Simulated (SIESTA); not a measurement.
Crystal: SiO2.

```
Si O
1.0
     4.91497    0.00000    0.00000
    -2.45748    4.25649    0.00000
     0.00000    0.00000    5.43130
Si O
3 6
Cartesian
  2.3047 0.0000 1.8104
  -1.1523 1.9959 3.6209
  1.3051 2.2606 0.0000
  2.7648 2.4969 4.7892
  3.2374 0.6137 2.9788
  1.3702 1.1459 1.1683
  -1.0873 3.1105 2.4525
  0.7800 3.6428 0.6421
  0.3073 1.7596 4.2630
```

The cell comes from a database or a generator and needn't be the stable form of this composition.

| Property | Result |
| --- | --- |
| Program | SIESTA 5.4.2 |
| Task | single point |
| Functional | PBE |
| Potentials or basis | PseudoDojo 0.4 standard (PBE files) |
| Basis | DZP (energy shift 0.003 Ry) |
| Grid cutoff | 800 Ry |
| Energy shift | 0.003 Ry |
| k mesh | 6 × 6 × 5 |
| Occupations | fermi-dirac, width 0.05 eV |
| Spin | no spin polarisation |

On this cell: pressure 7.7 GPa; largest force 0.657 eV/Å; band gap on the k mesh 6.03 eV, indirect (least direct gap 6.34 eV).

The same run follows on a disturbed copy (atoms moved at random, drawn with an rms of 0.05 Å):

```
CELL_PARAMETERS angstrom
4.91497 0.00000 0.00000
-2.45748 4.25649 0.00000
0.00000 0.00000 5.43130
ATOMIC_POSITIONS crystal
Si 0.47258 0.00540 0.33255
Si 0.99837 0.47103 0.66430
Si 0.52779 0.53689 0.00276
O 0.85753 0.60656 0.88538
O 0.73066 0.14649 0.54703
O 0.40259 0.26428 0.21508
O 0.14973 0.72301 0.44494
O 0.58375 0.85276 0.12073
O 0.26534 0.40471 0.78643
```

Q: What does the disturbed cell give?

A: The energy moves by +11.6 meV/atom; pressure 7.1 GPa; largest force 1.997 eV/Å; band gap on the k mesh 5.90 eV, indirect (least direct gap 6.22 eV).

Forces on the atoms (eV/Å):
```
Si  -0.523 -0.339 -0.145
Si  -0.040  0.575  1.638
Si   0.420 -1.618 -0.431
O    1.627 -0.278 -1.124
O    0.374 -0.403  0.632
O   -0.398  0.349  0.021
O   -0.708  0.186 -0.183
O   -0.069  1.726  0.094
O   -0.685 -0.196 -0.503
```

Stress tensor (GPa, compression positive):
```
5.80 0.62 0.81
0.62 9.51 0.91
0.81 0.91 6.02
```

Caveats: an odd mesh through Γ misses points on the zone boundary, where band edges often lie; the basis of atomic orbitals isn't converged, which shifts pressures, moduli and gaps.

Timing: of two timed runs behind this (PBE single point; inputs of 9 atoms), the shorter needed 84 s of wall time and the longer 1.9 min, on one thread of Arm Neoverse V2 or Intel Xeon 6975P-C (Granite Rapids). Launch command of the longer: `siesta < SiO2.fdf > SiO2.out 2>&1`. The hosts were shared with other jobs.
